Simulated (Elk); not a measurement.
GaP: changing the functional

The structure is cubic, space group F-43m (No. 216). Conventional cell: a = 5.451 Å, b = 5.451 Å, c = 5.451 Å, α = 90.00°, β = 90.00°, γ = 90.00°. Ga (site symmetry -43m) is surrounded by 4 P at 2.36 Å. Around P (site symmetry -43m) lie 4 Ga at 2.36 Å.

Kept alike: task band structure; k mesh 8 × 8 × 8; occupations fermi-dirac, width 0.05 eV; no spin polarisation. Program: Elk, all-electron APW+lo. The mesh is that of the run's cell of 2 atoms. No spin-orbit coupling.

| functional | band gap (eV) |
| --- | --- |
| LDA | 1.441 |
| PBE | 1.593 |
| PBEsol | 1.467 |

Gaps are the smaller of the mesh's and the band path's.

Question: What does the functional change here?

Answer: The band gap runs from 1.441 (LDA) to 1.593 eV (PBE). From PBE: LDA -0.152; PBEsol -0.126. Measured: 2.34 eV at 10 K (arxiv:1810.01194); nearest PBE, 0.747 eV off. Semilocal gaps fall short of quasiparticle gaps.

All three functionals describe GaP as a semiconductor with a clear gap, and the choice among them matters little beside the distance to experiment: the full spread is about 0.15 eV, while even PBE falls 0.747 eV short. The gap itself comes from polar covalent sp3 bonding, with a valence band top of mainly P 3p character and conduction states that are antibonding between Ga and P. PBEsol lies much closer to LDA than to PBE, probably because its exchange depends more weakly on the density gradient.

The shortfall common to all three reflects the missing derivative discontinuity of the exchange-correlation potential, which a different gradient correction does not restore. PBE's smaller error is therefore no sign of a better account of quasiparticle energies. Spin-orbit coupling would not close the difference either, since it raises the valence band top and so narrows the gap. GaP is known to be an indirect semiconductor with its conduction minimum near X, but the gap values alone do not show whether the functionals reproduce this.

Wall time of the runs with 2 atoms in the input: PBE band structure, 22 s on 2 threads of Intel Xeon Platinum 8488C (Sapphire Rapids); LDA band structure, 33 s on 4 threads of Intel Xeon at 2.5 GHz (Skylake/Cascade Lake); PBEsol band structure, 53 s on 4 threads of Intel Xeon at 2.5 GHz (Skylake/Cascade Lake). Launch command of the longest: `OMP_NUM_THREADS=4 elk`. This isn't a like-for-like benchmark. The hosts were shared with other jobs, which can slow a run.
